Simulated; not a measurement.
The system is Ba2HN.

```
Ba N H
1.0
     2.01300    1.16221    6.83100
    -2.01300    1.16221    6.83100
     0.00000   -2.32441    6.83100
Ba N H
2 1 1
Direct
  0.75996 0.75996 0.75996
  0.24004 0.24004 0.24004
  0.50000 0.50000 0.50000
  0.00000 0.00000 0.00000
```

Base run:

| Quantity | Value |
| --- | --- |
| Program | unnamed code |
| Functional | PBEsol |
| Potentials or basis | built-in PAW |
| Cutoff | 420 eV (not typed: the program's choice for these potentials) |
| k mesh | 8 × 8 × 8 |
| Occupations | gaussian, width 0.05 eV |
| Spin | no spin polarisation |

Its results: band gap on the k mesh 1.00 eV, indirect (least direct gap 1.32 eV); pressure -1.9 GPa; largest force 0.216 eV/Å.

Q: The run is repeated on the same cell with these changes: dispersion from none to D4. What comes out?

A: Band gap on the k mesh 1.00 eV, indirect (least direct gap 1.32 eV); pressure -2.6 GPa; largest force 0.236 eV/Å.

Dispersion adds attraction, which lowers the pressure at fixed volume and, as a term added to the energy, leaves the levels alone.

Caveats: spin-orbit coupling is left out, which moves the levels of the heavy elements; the PAW data sets come from PBE, with cores solved anew for the run's functional, which leaves a small shift of forces and pressure.

Wall time of the runs with 4 atoms in the input: PBEsol single point, 5 s; PBEsol+D4 band structure, 8.2 s. They ran on 2 threads of Intel Xeon Platinum 8259CL (Skylake/Cascade Lake). Each time covers all that its run computed. The hosts were shared, so the times are rough. The program was a development build.
